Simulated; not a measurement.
A 6-atom cell of H4NBr started from a crystallographic database with hydrogen sites as listed was relaxed with 3 functionals in a plane-wave code, cell and atoms free, the symmetry of the start kept (meshes: PBE-D3(BJ) 6×6×6, r2SCAN+rVV10 6×6×6, PBE-D4 6×6×6). Calculated for a static, non-magnetic cell.

The PBE-D3(BJ) result:
```yaml
crystal:
  lattice:
    - [3.98953, 0.00000, 0.00000]
    - [0.00000, 3.98953, 0.00000]
    - [0.00000, 0.00000, 3.98953]
  atoms:
    - { symbol: H, position: [0.15073, 0.15073, 0.15073] }
    - { symbol: H, position: [0.15073, 0.84927, 0.84927] }
    - { symbol: H, position: [0.84927, 0.84927, 0.15073] }
    - { symbol: H, position: [0.84927, 0.15073, 0.84927] }
    - { symbol: Br, position: [0.50000, 0.50000, 0.50000] }
    - { symbol: N, position: [0.00000, 0.00000, 0.00000] }
```

The symmetry is P-43m (No. 215, cubic); conventional cell a = 3.990 Å, 10.58 Å³ an atom. H is surrounded by 1 N at 1.04 Å and 1 Br at 2.41 Å; Br is surrounded by 4 H at 2.41 Å; N is surrounded by 4 H at 1.04 Å.

(1) What lattice does r2SCAN+rVV10 give?

(2) What lattice does PBE-D4 give?

Answers

(1) a = 3.986 Å; the volume differs by -0.3 % from PBE-D3(BJ)'s. Around H lie 1 N at 1.03 Å and 1 Br at 2.42 Å; around Br lie 4 H at 2.42 Å; around N lie 4 H at 1.03 Å.

(2) a = 4.001 Å; the volume differs by +0.9 % from PBE-D3(BJ)'s. Around H lie 1 N at 1.04 Å and 1 Br at 2.42 Å; around Br lie 4 H at 2.42 Å; around N lie 4 H at 1.04 Å.

Wall time of the runs with 6 atoms in the input: PBE band structure, 1.5 s; PBE-D4 relaxation, 3.1 s; PBE-D3(BJ) relaxation, 3.2 s; r2SCAN+rVV10 relaxation, 10 s. They ran on 2 threads of AMD EPYC 7R13 (Zen 3). Launch command: `dft run input.yaml --threads 2 --pin off --max-ram 20275MiB --backend cpu --events-out ev --progress --plain --runs-dir out`. The times give a sense of scale, and aren't a controlled comparison. The hosts were shared, and the program was a development build.
